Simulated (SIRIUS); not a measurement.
Here is a SIRIUS 7.10.0 calculation.

The input sirius.json:

```json
{
  "control": {
    "processing_unit": "cpu",
    "verbosity": 2,
    "num_bands_to_print": 26,
    "print_forces": true,
    "print_stress": true
  },
  "parameters": {
    "electronic_structure_method": "pseudopotential",
    "xc_functionals": ["XC_GGA_X_PBE_SOL", "XC_GGA_C_PBE_SOL"],
    "gk_cutoff": 9.8,
    "pw_cutoff": 19.6,
    "ngridk": [8, 8, 8],
    "shiftk": [0, 0, 0],
    "smearing": "fermi_dirac",
    "smearing_width": 0.0018374661,
    "num_bands": 26,
    "num_mag_dims": 1,
    "num_dft_iter": 100,
    "energy_tol": 1e-08,
    "density_tol": 1e-06
  },
  "iterative_solver": {
    "type": "davidson",
    "min_tolerance": 1e-09,
    "tolerance_scale": [0.1, 0.25]
  },
  "mixer": {
    "type": "anderson",
    "beta": 0.5,
    "max_history": 8
  },
  "settings": {
    "tol_ne": 1e-10,
    "pseudo_grid_cutoff": 6.5,
    "smooth_initial_mag": true
  },
  "unit_cell": {
    "lattice_vectors": [
      [6.061784226358, 0.0, 0.0],
      [0.0, 6.061784226358, 0.0],
      [0.0, 0.0, 6.061784226358]
    ],
    "atom_coordinate_units": "lattice",
    "atom_types": ["Au", "Mn"],
    "atom_files": {
      "Mn": "Mn.json",
      "Au": "Au.json"
    },
    "atoms": {
      "Au": [
        [0.0, 0.0, 0.0, 0.0, 0.0, 0.0]
      ],
      "Mn": [
        [0.5, 0.5, 0.5, 0.0, 0.0, 4.0]
      ]
    }
  }
}
```

Potentials or basis: PseudoDojo 0.4.1 PBEsol standard (scalar relativistic).

The run is started by

```console
$ upf_to_json Mn.upf
$ upf_to_json Au.upf
$ OMP_NUM_THREADS=1 sirius.scf --input=sirius.json --output=out.json --task=0
```

Task: Estimate the band gap on the k mesh.

Result: None (metal or under the smearing width).

Task: Estimate the pressure.

Result: -5.6 GPa.

Spin-orbit coupling is left out, which matters for the levels of Au.

The PBEsol single point behind this (2 atoms in its input) took 7.4 min on one thread of Arm Neoverse N1. The host was shared, so the time is rough.
